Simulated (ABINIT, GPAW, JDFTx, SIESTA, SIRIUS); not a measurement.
**NbB2: programs and potentials compared**

```
CELL_PARAMETERS angstrom
3.08600 0.00000 0.00000
-1.54300 2.67255 0.00000
0.00000 0.00000 3.30600
ATOMIC_POSITIONS crystal
Nb 0.00000 0.00000 0.00000
B 0.66667 0.33333 0.50000
B 0.33333 0.66667 0.50000
```

Alike in all runs: task single point; functional PBEsol; k mesh 10 × 10 × 8; occupations fermi-dirac, width 0.05 eV; no spin polarisation; no spin-orbit coupling. Pressure is positive in compression and, in plane waves, holds the error of the finite cutoff.

```tsv
program and potentials	plane-wave cutoff (eV)	notes	pressure (GPa)
JDFTx, PseudoDojo-SR-PBEsol-0.4.1-standard with smoothed tails	1116	-	0.97
GPAW, PAW data sets generated for this functional	800	-	-0.69
SIESTA, files PseudoDojo sr-pbesol-0.4.1-standard, DZP (energy shift 0.003 Ry; two zetas on semicore shells)	-	atomic basis	2.79
SIRIUS, PseudoDojo 0.4.1 PBEsol standard (scalar relativistic)	1127	-	0.98
ABINIT, PseudoDojo NC SR PBEsol v0.4.1 standard	1116	-	0.97
```

The pressure spans -0.69 (GPAW, PAW data sets generated for this functional) to 2.79 GPa (SIESTA, files PseudoDojo sr-pbesol-0.4.1-standard, DZP (energy shift 0.003 Ry; two zetas on semicore shells)). Rows in atomic bases carry the error of their basis and grid, which can be large.

The functional is the same throughout but for its coding, so the spread measures potentials, basis and numerics; runs on potential files found faulty are left out.

Wall-clock with 3 atoms in the input: PBEsol single point in GPAW, 39 s, on one thread. The hosts were shared with other jobs.
